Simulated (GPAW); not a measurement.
Runs of GPAW 26.7.0 on BW2. Symmetry: I4/mcm, No. 140, tetragonal system. Conventional cell: a = 5.568 Å, b = 5.568 Å, c = 4.744 Å, α = 90.00°, β = 90.00°, γ = 90.00°. W (site symmetry m2m) is surrounded by 4 B at 2.38 Å and 3 W at 2.66 to 2.69 Å. Around B (site symmetry 422) lie 2 B at 2.37 Å and 8 W at 2.38 Å. 

```tsv
level	potentials or basis	eigensolver	pressure (GPa)	largest force (eV/Å)
RPBE	the program's PAW data sets (release 1.2.1) made for this functional, pw	-	8.8	0.17
PBEsol	PAW data sets generated in the run's folder for this functional, pw	-	(c)	(b)
revPBE	the program's PAW data sets (release 1.2.1) made for this functional, pw	-	7.6	0.17
LDA	the program's PAW data sets (release 1.2.1) made for this functional, pw	-	-10.5	0.11
BLYP	PAW data sets generated in the run's folder for this functional, pw	davidson	(a)	0.07
```

Alike in all rows: task band structure; no spin polarisation; cell as given; k mesh 5 × 5 × 5; cutoff (eV) 800; smearing fermi-dirac 0.05 eV.

Task: Estimate the missing entries.

Result: (a) 13.8; (b) 0.15; (c) -3.9.

Runs at the PBE level aren't shown here.

Wall time of the runs with 6 atoms in the input: BLYP band structure, 6 min; RPBE band structure, 6.5 min; revPBE band structure, 6.7 min; PBEsol band structure, 6.7 min; LDA band structure, 6.8 min. They ran on one thread of Arm Neoverse V1. Each time covers all that its run computed. The hosts were shared with other jobs, which can slow a run.
